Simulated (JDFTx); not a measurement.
**SnS2 (Berndtite-2T) under changes of volume**

One of the cells (22.432 Å³/atom); the others are scaled copies at fixed shape and fractional positions:

```
Sn S
1.0
     3.63900    0.00000    0.00000
    -1.81950    3.15147    0.00000
     0.00000    0.00000    5.86800
Sn S
1 2
Direct
  0.00000 0.00000 0.00000
  0.66667 0.33333 0.75000
  0.33333 0.66667 0.25000
```

```yaml
Program: JDFTx 1.7.0 (patched build)
Functional: PBEsol
Potentials_or_basis: PseudoDojo-SR-PBEsol-0.4.1-standard with smoothed tails
Cutoff: 980 eV
Density_cutoff: 7837 eV
k_mesh: 8 × 8 × 5
Occupations: fermi-dirac, width 0.05 eV
Spin: no spin polarisation
```

| volume (Å³/atom) | energy over the lowest point (meV/atom) | pressure (GPa) | gap on the mesh (eV) | largest force (eV/Å) |
| --- | --- | --- | --- | --- |
| 21.086 | 38.68 | 7.7 | 1.48 | 0.824 |
| 21.535 | ? | ? | ? | ? |
| 21.983 | 8.39 | 3.3 | 1.39 | 0.349 |
| 22.432 | 1.76 | 1.5 | 1.35 | 0.140 |
| 22.880 | 0.00 | -0.2 | 1.31 | 0.053 |
| 23.329 | 2.60 | -1.7 | 1.27 | 0.229 |
| 23.778 | 9.08 | -3.0 | 1.23 | 0.393 |

**Question.** What does the run at 21.535 Å³/atom give?

**Answer.** Energy over the lowest point 20.48 meV/atom; pressure 5.4 GPa; gap on the mesh 1.44 eV; largest force 0.576 eV/Å.

Worked out: A Birch-Murnaghan fit of order 3 (a polynomial in V^(-2/3)) to the other rows has its minimum at 22.83 Å³/atom with B0 = V·E''(V) = 80 GPa and B' = 4.8 at fixed shape and positions, which overstates the stiffness. It gives 20.46 meV/atom at 21.535 Å³/atom, against the run's 20.48, and -dE/dV = 5.4 GPa, against 5.4. A straight line through the other rows of the gap, of slope -2.07 eV per unit of ln V, gives 1.43 eV, against the run's 1.44.

Energies are extrapolated to zero smearing.

Caveats: spin-orbit coupling is left out, which moves the levels of the heavy elements; an odd mesh through Γ misses points on the zone boundary, where band edges often lie; this functional lacks dispersion, which binds the layers, so the pressure and a relaxed spacing across them are unreliable.

Timing: 7 timed runs behind this (PBEsol equation of state; inputs of 3 atoms) took 3 to 3.9 min of wall time each (median 3.3 min), on one thread of Arm Neoverse V2. Launch command: `jdftx -c 1 -i SnS2.in -o SnS2.out`. The hosts were shared with other jobs, which can slow a run.
